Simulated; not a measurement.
**AlGaAs2: how the free axis answers a strain**

AlGaAs2, R3m, a = 4.009 Å, c = 19.633 Å. The structure is a Materials Project entry; whether it is the stable form wasn't checked. The program: PBEsol, PAW, 420 eV, Γ-centred 12×12×2 mesh on 12 atoms, Gaussian smearing 0.02 eV; no spin polarisation. Series: biaxial strain in the a-b plane, c and atoms relaxed; x is the strain in per cent. y is the change of c in per cent of 19.633 Å.

```tsv
x (%)	y (%)
-4.0	?
-2.0	1.04
0.0	0.00
2.0	-0.97
4.0	-1.88
```

Q: Fit y = c1 x + c2 x² to the other rows, say what c1 measures, and predict the missing y.

A: Least squares on the rows shown. y = −0.5030 x + 0.008295 x². With no stress along c, c1 = −2C13/C33 = -0.503. At x = -4.0 the fit asked for gives 2.14 %. The run gave 2.12 %, so the fit is 0.02 % too high, a small miss on the scale of the series. The form still works here, 33 % of the fitted range beyond its end.

Time and hardware: 10 of the runs behind this (inputs of 12 atoms) needed 92 s to 5.4 min of wall time each (median 2.9 min), on one thread of Arm Neoverse V2 or Intel Xeon 6975P-C (Granite Rapids). The hosts were shared, and the program was a development build.
